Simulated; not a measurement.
Input of a run:

File input.yaml:

```yaml
crystal:
  lattice:
    - [3.536, 0.0, 0.0]
    - [-1.768, 3.0622658278, 0.0]
    - [0.0, 0.0, 6.004]
  atoms:
    - { symbol: Se, position: [0.6666666667, 0.3333333333, 0.7448] }
    - { symbol: Se, position: [0.3333333333, 0.6666666667, 0.2552] }
    - { symbol: Ti, position: [0.0, 0.0, 0.0] }
hamiltonian:
  xc: r2scan50
  pseudopotentials: { kind: paw }
kpoints:
  mp_grid: { grid: [5, 5, 3] }
  band_path:
    path:
      - [[0.0, 0.0, 0.0], [0.5, 0.0, 0.0], [0.3333333333, 0.3333333333, 0.0], [0.0, 0.0, 0.0], [0.0, 0.0, 0.5], [0.5, 0.0, 0.5], [0.3333333333, 0.3333333333, 0.5], [0.0, 0.0, 0.5]]
      - [[0.5, 0.0, 0.5], [0.5, 0.0, 0.0]]
      - [[0.3333333333, 0.3333333333, 0.0], [0.3333333333, 0.3333333333, 0.5]]
    npoints: 4
scf:
  occupations: { method: fermi_dirac, width: 0.05 }
  n_extra_bands: 7
output:
  forces: true
  stress: true
  eigenvalues: true
  fatbands: false
```

Potentials or basis: built-in PAW.

The run is started by

```sh
$ dft run input.yaml --threads 2 --pin off --max-ram 5632MiB --backend cpu --events-out ev --progress --plain --runs-dir out
```

What does it give for the band gap along the path?

2.08 eV, indirect (least direct gap 2.80 eV).

Estimate the pressure.

-0.6 GPa.

What does it give for the largest force?

0.693 eV/Å.

Predict the band gap on the k mesh.

2.20 eV, indirect (least direct gap 2.80 eV).

Levels at the corners of the path, in eV from the valence-band top:
```csv
point,band 19,band 20,band 21,band 22,band 23,band 24,band 25,band 26
Γ,-3.94,-0.39,0.00,0.00,2.80,2.80,3.29,5.63
M,-4.20,-4.11,-3.89,-2.48,2.31,4.19,4.82,5.52
K,-5.74,-4.03,-4.03,-3.82,3.96,4.40,4.40,4.81
Γ,-3.94,-0.39,0.00,0.00,2.80,2.80,3.29,5.63
A,-3.88,-3.80,-0.27,-0.27,2.81,2.81,3.98,6.06
L,-4.27,-4.14,-2.23,-2.01,2.08,4.09,4.76,5.54
H,-5.63,-4.68,-3.52,-3.52,4.00,4.13,4.13,5.65
A,-3.88,-3.80,-0.27,-0.27,2.81,2.81,3.98,6.06
L,-4.27,-4.14,-2.23,-2.01,2.08,4.09,4.76,5.54
M,-4.20,-4.11,-3.89,-2.48,2.31,4.19,4.82,5.52
K,-5.74,-4.03,-4.03,-3.82,3.96,4.40,4.40,4.81
H,-5.63,-4.68,-3.52,-3.52,4.00,4.13,4.13,5.65
```

Caveat: the k mesh misses the band edges, so the gap on the mesh is wider than the one along the path; the PAW data sets come from PBE, with cores solved anew for the run's functional, which leaves a small shift of forces and pressure; the thresholds are loose for stress.

The r2SCAN50 band structure behind this (3 atoms in its input) took 14 min of wall time on 2 threads of Intel Xeon at 2.5 GHz (Skylake/Cascade Lake), with a peak memory of 1.5 GiB. The host was shared, so the time is rough. The program was a development build.
